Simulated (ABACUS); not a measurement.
Write the native input for ABACUS 3.10.1 that does the following.

```yaml
Task: single point
Functional: PBE
Potentials_or_basis: SPMS ONCV 1.0 PBE
Cutoff: 1143 eV
Density_cutoff: 4572 eV
Basis: plane waves
k_mesh: 6 × 6 × 4
Occupations: fermi-dirac, width 0.05 eV
Spin: no spin polarisation
Radial_cutoff_of_the_potentials_pseudo_rcut: 7 bohr
SCF_threshold_on_the_density: 1e-08
Max_SCF_steps: 100
Eigensolver: dav
Mixing: broyden
Mixing_share: 0.7
Symmetry_key: 1
Bands: 39
```

SnPt:

```
Pt Sn
1.0
     4.10140    0.00000    0.00000
    -2.05070    3.55192    0.00000
     0.00000    0.00000    5.44050
Pt Sn
2 2
Direct
  0.00000 0.00000 0.50000
  0.00000 0.00000 0.00000
  0.66667 0.33333 0.75000
  0.33333 0.66667 0.25000
```

These files were run (other wordings do the same):

INPUT

```
INPUT_PARAMETERS
suffix              SnPt
calculation         scf
basis_type          pw
pseudo_dir          ./
symmetry            1
dft_functional      pbe
ecutwfc             84
pseudo_rcut         7
nspin               1
nbands              39
ks_solver           dav
smearing_method     fd
smearing_sigma      0.00367493
scf_thr             1e-08
scf_nmax            100
mixing_type         broyden
mixing_beta         0.7
cal_force           1
cal_stress          1
kpar                4
```

STRU

```
ATOMIC_SPECIES
Pt 195.0840 78_Pt_18_2.2_2.4_pbe_n_v1.0.upf
Sn 118.7100 50_Sn_14_2.5_3.0_pbe_n_v1.0.upf

LATTICE_CONSTANT
1.8897261246

LATTICE_VECTORS
4.1014000000 0.0000000000 0.0000000000
-2.0507000000 3.5519165911 0.0000000000
0.0000000000 0.0000000000 5.4405000000

ATOMIC_POSITIONS
Direct

Pt
0.0
2
0.0000000000 0.0000000000 0.5000000000 1 1 1
0.0000000000 0.0000000000 0.0000000000 1 1 1

Sn
0.0
2
0.6666666667 0.3333333333 0.7500000000 1 1 1
0.3333333333 0.6666666667 0.2500000000 1 1 1
```

KPT

```
K_POINTS
0
Gamma
6 6 4 0 0 0
```

Potentials or basis: SPMS ONCV 1.0 PBE, plane waves.

Launch:

```bash
$ OMP_NUM_THREADS=1 mpirun -np 4 abacus > log
```

It gave:

The pressure is 7.9 GPa and the band gap on the k mesh is none (metal or under the smearing width).

Wall time 52 s on 4 MPI ranks on Intel(R) Xeon(R) Platinum 8259CL CPU @ 2.50GHz (Skylake/Cascade Lake) (shared host), peak memory 0.72 GiB a rank.
